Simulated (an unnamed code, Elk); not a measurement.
unnamed-code LAPW against Elk on CaF2

```
Ca F
1.0
     0.00000    2.73125    2.73125
     2.73125    0.00000    2.73125
     2.73125    2.73125    0.00000
Ca F
1 2
Cartesian
  0.0000 0.0000 0.0000
  1.3656 1.3656 1.3656
  4.0969 4.0969 4.0969
```

Atoms are numbered in the order listed.

The cell is COD entry 5000222, as deposited and not checked against the literature; nothing was relaxed.

All numbers are computed: DFT, PBE, all-electron LAPW, scalar-relativistic (unnamed code); DFT, PBE, all-electron APW+lo, Dirac cores, scalar-relativistic bands (Elk 11.2.3 with local patches).

For LAPW: a Γ-centred 8×8×8 k mesh, Fermi–Dirac smearing of 0.02 eV, basis error target 1 meV/atom, no spin polarisation. Elk uses a Γ-centred 8×8×8 k mesh, Fermi–Dirac smearing of 0.0272 eV, R·Kmax = 8 on the mean sphere radius, lmax = 10; local orbitals for empty d or f shells were added to the species files.

Levels are in eV from the valence-band top of each run, named by the unnamed code's filling and matched by band index.

| quantity | unnamed code | Elk | difference |
| --- | --- | --- | --- |
| band gap (eV) | 7.291 | 7.300 | +0.009 |
| third level below zero at W (0.500, 0.250, 0.750) | -1.040 | -1.040 | 0.000 |
| highest filled level at W (0.500, 0.250, 0.750) | -0.090 | -0.090 | 0.000 |
| third level below zero at U (0.625, 0.250, 0.625) | -0.640 | -0.640 | 0.000 |
| highest filled level at U (0.625, 0.250, 0.625) | -0.096 | -0.096 | 0.000 |
| third level below zero at Γ (0.000, 0.000, 0.000) | -0.255 | -0.255 | 0.000 |
| lowest empty level at Γ (0.000, 0.000, 0.000) | 7.291 | 7.300 | +0.009 |

(1) How closely do the listed levels (all under 8 eV) agree, and where least?

Results:

(1) On average within 2 meV; the largest difference is 9 meV, for the lowest empty level at Γ (0.000, 0.000, 0.000). Mesh, smearing or basis can differ between the runs, so the differences give a measure of numerical error and don't rank the programs.

Wall-clock times with 3 atoms in the input: unnamed code, 16 s on one thread of Arm Neoverse V2. The hosts were shared with other jobs. The unnamed code was a development build.
